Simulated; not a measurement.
Geometry optimisation: input, command and trajectory.

```yaml
crystal:
  lattice:
    - [2.9268050382, 0.0, 0.0]
    - [-1.4634025191, 2.534687515, 0.0]
    - [0.0, 0.0, 2.8259642104]
  atoms:
    - { symbol: Cr, position: [0.0, 0.0, 0.0], spin: 0.28 }
    - { symbol: B, position: [0.3333333333, 0.6666666667, 0.5] }
    - { symbol: B, position: [0.6666666667, 0.3333333333, 0.5] }
basis:
  ecutwfc: 420
kpoints:
  mp_grid: { grid: [18, 18, 14] }
hamiltonian:
  xc: pbesol
scf:
  occupations: { method: gaussian, width: 0.1 }
output:
  forces: true
  stress: true
  eigenvalues: true
  populations: true
magnetization:
  spin_polarized: true
relax:
  adjacent_minimum: "off"
  f_tol: 0.008
  max_steps: 50
  cell: { stress_tol: 0.08, p_target: 15.0 }
```

```bash
dft run input.yaml --threads 1 --pin off --max-ram 2560MiB --backend cpu --events-out ev --progress --plain --runs-dir out
```

These are results of DFT PBEsol, scalar-relativistic, plane waves, PAW, not measurements.

Of 5 frames 4 are shown, positions in Å and forces in eV/Å; the SCF threshold varies from step to step. Steps run on the plane waves of an earlier cell, with a Pulay correction in the pressure. The basis is chosen afresh for the last frame, the zero of the energies, and at times for earlier ones too; energy and pressure can step there, also at an unchanged geometry. Where two frames share a geometry here, they differ by under 2 meV/atom and 0.3 GPa. The relaxation lowers the enthalpy F + PV at the target pressure, so the free energy itself can rise.

```xyz
3
Lattice="2.9268 0.0000 0.0000 -1.4634 2.5347 0.0000 0.0000 0.0000 2.8260" Properties=species:S:1:pos:R:3:forces:R:3 pbc="T T T" step=1 free_energy_over_end_meV_per_atom=1.49 pressure_GPa=16.04
Cr    0.0000    0.0000    0.0000    0.0000    0.0000    0.0000
B     0.0000    1.6898    1.4130    0.0000    0.0000    0.0000
B     1.4634    0.8449    1.4130    0.0000    0.0000    0.0000
3
Lattice="2.9315 0.0000 0.0000 -1.4657 2.5387 0.0000 0.0000 0.0000 2.8201" Properties=species:S:1:pos:R:3:forces:R:3 pbc="T T T" step=2 free_energy_over_end_meV_per_atom=0.52 pressure_GPa=15.43
Cr    0.0000    0.0000    0.0000    0.0000    0.0000    0.0000
B     0.0000    1.6925    1.4101    0.0000    0.0000    0.0000
B     1.4657    0.8462    1.4101    0.0000    0.0000    0.0000
3
Lattice="2.9374 0.0000 0.0000 -1.4687 2.5438 0.0000 0.0000 0.0000 2.8111" Properties=species:S:1:pos:R:3:forces:R:3 pbc="T T T" step=3 free_energy_over_end_meV_per_atom=-0.12 pressure_GPa=14.86
Cr    0.0000    0.0000    0.0000    0.0000    0.0000    0.0000
B     0.0000    1.6959    1.4056    0.0000    0.0000    0.0000
B     1.4687    0.8479    1.4056    0.0000    0.0000    0.0000
3
Lattice="2.9372 0.0000 0.0000 -1.4686 2.5437 0.0000 0.0000 0.0000 2.8107" Properties=species:S:1:pos:R:3:forces:R:3 pbc="T T T" step=5 free_energy_over_end_meV_per_atom=0.00 pressure_GPa=14.96
Cr    0.0000    0.0000    0.0000    0.0000    0.0000    0.0000
B     0.0000    1.6958    1.4053    0.0000    0.0000    0.0000
B     1.4686    0.8479    1.4053    0.0000    0.0000    0.0000
```

Time: 72 s on 1 thread of Arm Neoverse V2 (shared host), peak memory 0.46 GiB.